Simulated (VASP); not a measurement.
LiAg2F4, 7 atoms in the cell. The structure is tetragonal, space group I-4 (No. 82). The conventional cell has a = 5.199 Å, b = 5.199 Å, c = 9.950 Å, α = 90.00°, β = 90.00°, γ = 90.00°. Ag (site symmetry -4) has 4 F at 2.19 Å as nearest neighbours. Ag (site symmetry -4) is surrounded by 4 F at 2.26 Å. F (site symmetry 1) is surrounded by 1 Li at 1.90 Å. Around Li (site symmetry -4) lie 4 F at 1.90 Å. The cell comes from a database or a generator and needn't be the stable form of this composition.

| Quantity | Value |
| --- | --- |
| Program | VASP 6.6.1 |
| Task | single point |
| Functional | PBE |
| Dispersion | D4 |
| Potentials or basis | VASP PAW PBE potentials, release 54 (Ag, F, Li_sv) |
| Cutoff | 520 eV |
| k mesh | 7 × 7 × 7 |
| Occupations | fermi-dirac, width 0.02 eV |
| Spin | no spin polarisation |
| Further INCAR settings | ALGO = Normal; EDIFF = 1.00e-07; NBANDS = 36 |

Potentials or basis: VASP PAW PBE potentials, release 54 (Ag, F, Li_sv).

The run is started by

```sh
$ python run.py
```

Hardware: 1 thread of AMD EPYC 9R45 96-Core Processor (Zen 5), on a shared host.

Problem. Estimate the wall time of this run.

Solution. Run time: 5 min on 1 thread of AMD EPYC 9R45 96-Core Processor (Zen 5), on a shared host, peak memory 0.42 GiB. Counts: scf iterations 18, k points 52.
